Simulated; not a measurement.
This script for a comparison of functionals at one structure of WC, space group Fm-3m with the program's Python interface holds a mistake.

The script, `run_xc.py`:
```python
"""Functional comparison for WC (totals differ with the potentials too)."""

import dft as az
from tabulate import tabulate


def main() -> None:
    cell = (
        az.Lattice.fcc(4.385368)
        .space_group(225)
        .atom("W", (0.0, 0.0, 0.0))
        .atom("C", (0.5, 0.0, 0.0))
        .primitive()
    )

    calc = (
        cell.calculation()
        .kpoints(13, 13, 13)
        .occupations("fermi_dirac")
        .basis(550)
        .scf(extra_bands=-2)
        .stress()
    )

    rows = []
    for value in ["blyp", "pbesol", "lda"]:
        report = calc.functional(value).run().report
        rows.append((value, report["free_energy_ev"] / len(report["lattice"]["sites"]), report["n_iterations"], sum(report["stress_gpa"][i][i] for i in range(3)) / 3, report["n_kpoints"]))

    print(tabulate(rows, headers=["functional", "F/atom (eV)", "iterations", "P (GPa)", "k-points"], floatfmt=".4f", tablefmt="simple"))


if __name__ == "__main__":
    main()
```

```console
$ python run_xc.py
Traceback (most recent call last):
  File "run_xc.py", line 34, in <module>
    main()
    ~~~~^^
  File "run_xc.py", line 27, in main
    report = calc.functional(value).run().report
             ~~~~~~~~~~~~~~~~~~~~~~~~~~^^
  ...
dft.RefusalError: YAML parse error: error: line 18 column 18: invalid u64
  --> <input>:18:18
   |
16 |   xc: blyp
17 | scf:
18 |   n_extra_bands: -2
   |                  ^ invalid u64
19 |   occupations:
20 |     method: fermi_dirac
   |
$ echo $?
1
```
(Library frames cut from the traceback.)

Find the fault and give the corrected script.

The fault: a negative count of extra bands. The change:

`run_xc.py`
```python
"""Functional comparison for WC (totals differ with the potentials too)."""

import dft as az
from tabulate import tabulate


def main() -> None:
    cell = (
        az.Lattice.fcc(4.385368)
        .space_group(225)
        .atom("W", (0.0, 0.0, 0.0))
        .atom("C", (0.5, 0.0, 0.0))
        .primitive()
    )

    calc = (
        cell.calculation()
        .kpoints(13, 13, 13)
        .occupations("fermi_dirac")
        .basis(550)
        .stress()
    )

    rows = []
    for value in ["blyp", "pbesol", "lda"]:
        report = calc.functional(value).run().report
        rows.append((value, report["free_energy_ev"] / len(report["lattice"]["sites"]), report["n_iterations"], sum(report["stress_gpa"][i][i] for i in range(3)) / 3, report["n_kpoints"]))

    print(tabulate(rows, headers=["functional", "F/atom (eV)", "iterations", "P (GPa)", "k-points"], floatfmt=".4f", tablefmt="simple"))


if __name__ == "__main__":
    main()
```

The mended script runs so:

Output of `python run_xc.py`:
```text
functional      F/atom (eV)    iterations    P (GPa)    k-points
------------  -------------  ------------  ---------  ----------
blyp             -5329.9729             6    11.8140          84
pbesol           -5251.4150             6   -10.0507          84
lda              -5186.2065             6   -15.9122          84
```

Caveats:
- BLYP can be off by several per cent in the lattices of metals, and by several GPa in the pressure at a fixed cell.
- Pressure is positive in compression.
- Spin-orbit coupling, which matters for elements this heavy, is left out.
- This cell is a computed structure, which may not be the phase found in nature.
- Total energies of different functionals can't be compared; pressures, moments and gaps at this one structure can.
- Timing: 7.3 s on 1 thread of Arm Neoverse V2, on a shared host, peak memory 0.38 GiB.
